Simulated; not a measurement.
Wanted: the native input for a run.

```yaml
Task: relaxation of cell and atoms
Functional: r2SCAN
Potentials_or_basis: built-in PAW
Cutoff: "500 eV (not typed: the program's choice for these potentials)"
k_mesh: 7 × 7 × 7
Occupations: fermi-dirac, width 0.05 eV
Spin: no spin polarisation
```

ZrPbO3:

```
Pb Zr O
1.0
     4.13400    0.00000    0.00000
     0.00000    2.94500    2.94850
     0.00000   -2.94500    2.94850
Pb Zr O
1 1 3
Direct
  0.00000 0.00000 0.00000
  0.50000 0.53100 0.53100
  0.00000 0.52000 0.52000
  0.50000 0.03800 0.51800
  0.50000 0.51800 0.03800
```

One way to write it, as run:

input.yaml

```yaml
crystal:
  lattice:
    - [4.134, 0.0, 0.0]
    - [0.0, 2.945, 2.9485]
    - [0.0, -2.945, 2.9485]
  atoms:
    - { symbol: Pb, position: [0.0, 0.0, 0.0] }
    - { symbol: Zr, position: [0.5, 0.531, 0.531] }
    - { symbol: O, position: [0.0, 0.52, 0.52] }
    - { symbol: O, position: [0.5, 0.038, 0.518] }
    - { symbol: O, position: [0.5, 0.518, 0.038] }
hamiltonian:
  xc: r2scan
  pseudopotentials: { kind: paw }
kpoints:
  mp_grid: { grid: [7, 7, 7] }
scf:
  occupations: { method: fermi_dirac, width: 0.05 }
output:
  forces: true
  stress: true
  eigenvalues: true
relax:
  f_tol: 0.01
  max_steps: 40
  cell: { stress_tol: 0.05 }
```

Potentials or basis: built-in PAW.

Launch:

```console
$ dft run input.yaml --threads 2 --pin off --max-ram 5632MiB --backend cpu --events-out ev --progress --plain --runs-dir out
```

It gave:

```json
{
 "Relaxed volume": "14.68 Å³/atom",
 "Relaxed cell": "a = 4.134 Å, b = 4.214 Å, c = 4.214 Å, α = 88.76°, β = 90.00°, γ = 90.00°",
 "Space group after relaxing (to 0.05 Å)": "Amm2 (No. 38)",
 "Energy gained by relaxing": "68.4 meV/atom",
 "Ionic steps": "12",
 "Pressure after relaxing": "0.0 GPa",
 "Band gap on the k mesh": "3.40 eV, indirect (least direct gap 3.64 eV)"
}
```

Caveat: odd divisions of the mesh miss points on the zone boundary, where band edges often lie, so the gap on the mesh can be too wide; the plane-wave basis is chosen anew once the cell has moved, so the energies of steps on either side of that aren't comparable; spin-orbit coupling is left out, which as a rule narrows the gap of such compounds by several tenths of an eV; the PAW data sets come from PBE, with cores solved anew for the run's functional, which leaves a small shift of forces and pressure.

Run time: 2.2 min on 2 threads of AMD EPYC 7B13 (Zen 3), with other jobs on the host, peak memory 0.61 GiB.
